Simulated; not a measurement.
Input file:

```yaml
crystal:
  lattice:
    - [2.8735363921, 0.0, 0.0]
    - [0.0, 2.8735363921, 0.0]
    - [0.0, 0.0, 3.889793515]
  atoms:
    - { symbol: Nb, position: [0.5, 0.5, 0.5] }
    - { symbol: Ir, position: [0.0, 0.0, 0.0] }
basis:
  ecutwfc: 420
kpoints:
  mp_grid: { grid: [14, 14, 12] }
  band_path:
    path:
      - [[0.0, 0.0, 0.0], [0.0, 0.5, 0.0], [0.5, 0.5, 0.0], [0.0, 0.0, 0.0], [0.0, 0.0, 0.5], [0.0, 0.5, 0.5], [0.5, 0.5, 0.5], [0.0, 0.0, 0.5]]
      - [[0.0, 0.5, 0.0], [0.0, 0.5, 0.5]]
      - [[0.5, 0.5, 0.0], [0.5, 0.5, 0.5]]
    npoints: 10
hamiltonian:
  xc: pbe
scf:
  occupations: { method: gaussian, width: 0.1 }
output:
  forces: true
  stress: true
  eigenvalues: true
  populations: true
  dos: { projected: true, de: 0.02 }
  bader: false
  write_density: true
  write_potential: true
  elf: true
  volumetric_format: npy
magnetization:
  noncollinear: true
  spin_orbit: true
```

Run as
```bash
dft run input.yaml --threads 1 --pin off --max-ram 2560MiB --backend cpu --events-out ev --progress --plain --runs-dir out
```

Theory: DFT PBE, spin-orbit coupling, plane waves, PAW.

Part of what the program printed, abridged (iterations and final results):

```
SCF iter   1: F=—  HF=-16522.122031 eV  |F-HF|=—  |Δ(HF+E_count)|=         —  Δρ=8.03e-2  dr2=2.12e0  dr2_m=0.00e0 (ungated) ethr=3.10e-3  |M|=0.00e0 ∫|m|=0.00e0 μB  |m|>n=0.0e0 m-floor=0.0e0 τ_xc=0.0e0  β_m=0.30  ⟨swp⟩=6.2  Hψ=20941  notcnv=0
SCF iter   2: F=—  HF=-16521.785920 eV  |F-HF|=—  |Δ(HF+E_count)|=   3.36e-1  Δρ=5.30e-2  dr2=8.14e-1  dr2_m=0.00e0 (ungated) ethr=3.10e-3  |M|=0.00e0 ∫|m|=0.00e0 μB  |m|>n=0.0e0 m-floor=0.0e0 τ_xc=0.0e0  β_m=0.53  ⟨swp⟩=2.0  Hψ=6383  notcnv=0  defer=692
SCF iter   3: F=—  HF=-16521.895747 eV  |F-HF|=—  |Δ(HF+E_count)|=   1.10e-1  Δρ=6.80e-2  dr2=3.40e0  dr2_m=0.00e0 (ungated) ethr=2.71e-3  |M|=0.00e0 ∫|m|=0.00e0 μB  |m|>n=0.0e0 m-floor=0.0e0 τ_xc=0.0e0  β_m=0.29  ⟨swp⟩=2.5  Hψ=8245  notcnv=0  defer=704  recentre
SCF iter   4: F=—  HF=-16521.532113 eV  |F-HF|=—  |Δ(HF+E_count)|=   3.64e-1  Δρ=1.43e-2  dr2=5.42e-2  dr2_m=0.00e0 (ungated) ethr=2.71e-3  |M|=0.00e0 ∫|m|=0.00e0 μB  |m|>n=0.0e0 m-floor=0.0e0 τ_xc=0.0e0  β_m=0.47  ⟨swp⟩=2.3  Hψ=7650  notcnv=0  defer=704
SCF iter   5: F=—  HF=-16521.525230 eV  |F-HF|=—  |Δ(HF+E_count)|=   6.88e-3  Δρ=2.37e-3  dr2=2.06e-3  dr2_m=0.00e0 (ungated) ethr=1.81e-4  |M|=0.00e0 ∫|m|=0.00e0 μB  |m|>n=0.0e0 m-floor=0.0e0 τ_xc=0.0e0  β_m=0.59  ⟨swp⟩=2.1  Hψ=7353  notcnv=0  defer=704
SCF iter   6: F=—  HF=-16521.525026 eV  |F-HF|=—  |Δ(HF+E_count)|=   2.03e-4  Δρ=4.79e-4  dr2=5.26e-5  dr2_m=0.00e0 (ungated) ethr=6.87e-6  |M|=0.00e0 ∫|m|=0.00e0 μB  |m|>n=0.0e0 m-floor=0.0e0 τ_xc=0.0e0  β_m=0.57  ⟨swp⟩=2.2  Hψ=6418  notcnv=0  defer=704
SCF iter   7: F=—  HF=-16521.525042 eV  |F-HF|=—  |Δ(HF+E_count)|=   1.57e-5  Δρ=1.14e-4  dr2=1.42e-6  dr2_m=0.00e0 (ungated) ethr=1.75e-7  |M|=0.00e0 ∫|m|=0.00e0 μB  |m|>n=0.0e0 m-floor=0.0e0 τ_xc=0.0e0  β_m=0.71  ⟨swp⟩=2.6  Hψ=7858  notcnv=0  defer=702
SCF iter   8: F=—  HF=-16521.525043 eV  |F-HF|=—  |Δ(HF+E_count)|=   7.37e-7  Δρ=3.05e-5  dr2=5.88e-7  dr2_m=0.00e0 (ungated) ethr=4.73e-9  |M|=0.00e0 ∫|m|=0.00e0 μB  |m|>n=0.0e0 m-floor=0.0e0 τ_xc=0.0e0  β_m=0.72  ⟨swp⟩=2.0  Hψ=8210  notcnv=0  defer=702
SCF iter   9: F=-16521.525043 eV  HF=-16521.525043 eV  |F-HF|=2.07e-8  |Δ(HF+E_count)|=   6.33e-8  Δρ=6.38e-6  dr2=2.34e-8  dr2_m=0.00e0 (ungated) ethr=3.33e-10  |M|=0.00e0 ∫|m|=0.00e0 μB  |m|>n=0.0e0 m-floor=0.0e0 τ_xc=0.0e0  ⟨swp⟩=10.4  Hψ=27994  notcnv=0
SCF 1 converged in 9 iterations: F = -16521.525043 eV  dr2 = 2.34e-8
SCF converged after 9 iterations
Magnetization: |M| = 0.0000 μB, M = (+0.0000, +0.0000, +0.0000) μB
Absolute magnetization: 0.0000 μB (∫|m|)
  site 0: m = (+0.0000, +0.0000, +0.0000) μB, |m| = 0.0000 μB  (R = 1.16 Å)
  site 1: m = (+0.0000, +0.0000, +0.0000) μB, |m| = 0.0000 μB  (R = 1.16 Å)
Free energy (F): -16521.525043 eV
Harris-Foulkes:  -16521.525043 eV  (|F-HF|=2.07e-8)
Internal energy: -16521.516266 eV  (E = F + TS)
E sigma→0 (E₀):  -16521.520654 eV
Entropy (-TS):   -0.008777 eV (-4.389 meV/atom)
Fermi energy:    21.263260 eV
--- Per-component energies (eV) ---
  E_band       = -182.249419
  E_kinetic    = 1016.183579
  E_local      = -1891.838471  (includes V_loc(G=0)·N_el)
  E_nonlocal   = 183.076058
  E_hartree    = 680.058670
  E_xc         = -443.805837
  E_vxc        = -513.545951  (∫ρ·V_xc dr)
  E_paw        = -12322.685793  (= ΣΔE_a)
  E_vpaw       = -336.239470  (= ΣTr[D̂ρ^β])
  E_aug_tail   = 0.000079  (compensation charges beyond the density's cutoff)
  E_ewald      = -3742.504550
  E_smearing   = -0.008777  (= −TS)
--- Forces (eV/Å), atoms counted from 1 ---
  atom   1  Nb     0.00000000     0.00000000     0.00000000
  atom   2  Ir     0.00000000     0.00000000     0.00000000
--- Stress (GPa, compression-positive) ---
       -0.029639       0.000000       0.000000
        0.000000      -0.029639       0.000000
        0.000000       0.000000       0.208670
  P = ⅓ Tr σ = 0.0498 GPa (0.498 kbar)
--- Band table (eV; the first three rows and the last of 252) ---
  k-point 0: bands = ["-70.5584", "-70.5584", "-37.4260", "-37.4260", "-33.6197", "-33.6197", "-23.9254", "-23.9254", "-23.8011", "-23.8011", "-10.8811", "-10.8811", "-8.8548", "-8.8548", "-8.5320", "-8.5320", "12.8902", "12.8902", "15.4748", "15.4748", "15.8665", "15.8665", "18.8253", "18.8253", "19.1539", "19.1539", "20.2882", "20.2882", "21.0973", "21.0973", "22.7463", "22.7463", "24.8155", "24.8155", "25.4746", "25.4746", "25.4851", "25.4851"]
  k-point 1: bands = ["-70.5583", "-70.5583", "-37.4262", "-37.4262", "-33.6196", "-33.6196", "-23.9247", "-23.9247", "-23.8010", "-23.8010", "-10.8835", "-10.8835", "-8.8594", "-8.8594", "-8.5327", "-8.5327", "12.9890", "12.9890", "15.5351", "15.5351", "15.9046", "15.9046", "18.8642", "18.8642", "19.1937", "19.1937", "20.2170", "20.2170", "21.0996", "21.0996", "22.6059", "22.6059", "24.5238", "24.5238", "25.2928", "25.2928", "25.4013", "25.4013"]
  k-point 2: bands = ["-70.5583", "-70.5583", "-37.4267", "-37.4267", "-33.6192", "-33.6192", "-23.9231", "-23.9231", "-23.8007", "-23.8007", "-10.8899", "-10.8899", "-8.8719", "-8.8719", "-8.5344", "-8.5344", "13.2763", "13.2763", "15.7086", "15.7086", "16.0150", "16.0150", "18.9749", "18.9749", "19.3019", "19.3019", "20.0175", "20.0175", "21.1181", "21.1181", "22.1661", "22.1661", "23.8777", "23.8777", "24.7934", "24.7934", "24.9922", "24.9922"]
  k-point 251: bands = ["-70.5384", "-70.5384", "-37.4901", "-37.4901", "-33.4180", "-33.4180", "-24.0690", "-24.0690", "-23.9744", "-23.9744", "-11.2928", "-11.2928", "-9.3637", "-9.3637", "-9.0540", "-9.0540", "16.6505", "16.6505", "17.6031", "17.6031", "17.6731", "17.6731", "18.0128", "18.0128", "18.9482", "18.9482", "19.3677", "19.3677", "20.0693", "20.0693", "22.6216", "22.6216", "23.7034", "23.7034", "27.0090", "27.0090", "27.7359", "27.7359"]
--- Löwdin populations: 2 sites ---
  site symbol q [e]
     0     Nb     13.0679
     1     Ir     16.6777
  spilling = 0.008480 (of n_electrons = 30.000000)
```

Self-consistency was reached.

Time: 85 s on 1 thread of Arm Neoverse V1, on a shared host, peak memory 0.71 GiB.